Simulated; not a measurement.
# SiC: Mn on a Si site

All numbers below come from an electronic-structure code, DFT PBE, scalar-relativistic, plane waves, PAW. (420 eV cutoff, 2×2×2 k-mesh, Gaussian smearing of 0.01 eV, collinear spin)

Host crystal, relaxed:

```xyz
2
Lattice="0.0000 2.1899 2.1899 2.1899 0.0000 2.1899 2.1899 2.1899 0.0000" Properties=species:S:1:pos:R:3 pbc="T T T"
Si    1.0949    1.0949    1.0949
C     0.0000    0.0000    0.0000
```

Supercell of 32 atoms, rows in host cell vectors: 1 1 -3; -3 1 1; 1 1 1. Atoms relax at the host's cell, keeping the symmetry that the supercell leaves at the site. The cell is small, so energies carry finite-size errors of tenths of an eV. The host's Kohn–Sham gap is 1.37 eV.

Defect: Mn on a Si site at (0.250, 0.250, 0.250) of the host cell, charge 0.

(1) Give the relaxed supercell.

Results:

(1)
```xyz
32
Lattice="-4.3797 -4.3797 4.3797 4.3797 -4.3797 -4.3797 4.3797 4.3797 4.3797" Properties=species:S:1:pos:R:3 pbc="T T T"
Mn    3.2848   -3.2848   -1.0949
Si    5.4769   -1.0927   -1.0837
Si    1.0927   -3.2960    1.0972
Si    3.2960   -1.0927    1.0972
Si    5.4724    1.1062    1.0927
Si    3.2848   -3.2848    3.2848
Si    1.0927   -5.4769   -1.0837
Si    1.0972    1.0837    1.0927
Si   -1.0949   -3.2848    3.2848
Si    1.0972   -1.0972    3.2736
Si    3.2848    1.0949    3.2848
Si    1.0927   -1.0927   -1.1062
Si   -1.1062   -5.4724    1.0927
Si   -1.1062   -1.0972    5.4769
Si    1.0972    1.1062    5.4769
Si   -1.0837   -1.0972    1.0927
C     2.1596   -2.1596    0.0303
C     4.3785    0.0034   -0.0012
C    -0.0012   -2.1932    2.1911
C     2.1932    0.0012    2.1911
C     4.3764    2.1886    2.1911
C     2.1911   -2.1911    4.3764
C    -0.0034   -4.3785   -0.0012
C     0.0303   -6.5393    2.1596
C    -2.1886   -2.1932    4.3785
C     0.0303   -0.0303    4.4100
C     2.1932    2.1886    4.3785
C    -0.0012    0.0012   -0.0034
C    -2.1886   -4.3764    2.1911
C     2.1911   -4.3785    2.1932
C     4.3785   -2.1911    2.1932
C     2.1596   -4.4100   -2.2202
```
Around the defect: 4 C at 1.95 Å. The run ended with a moment of 3.00 μB, which may not be the ground spin state.

Wall time of the runs with 32 atoms in the input, where recorded: PBE single point, 2.4 s on 4 threads of Arm Neoverse V1; PBE relaxation (3 runs), 40 to 54 s each on 4 threads of Arm Neoverse N1. Launch command: `dft run input.yaml --threads 4 --pin off --max-ram 8192MiB --backend cpu --events-out ev --progress --plain --runs-dir out`. This isn't a like-for-like benchmark. The machines were shared, so the times are rough. The program was a development build.
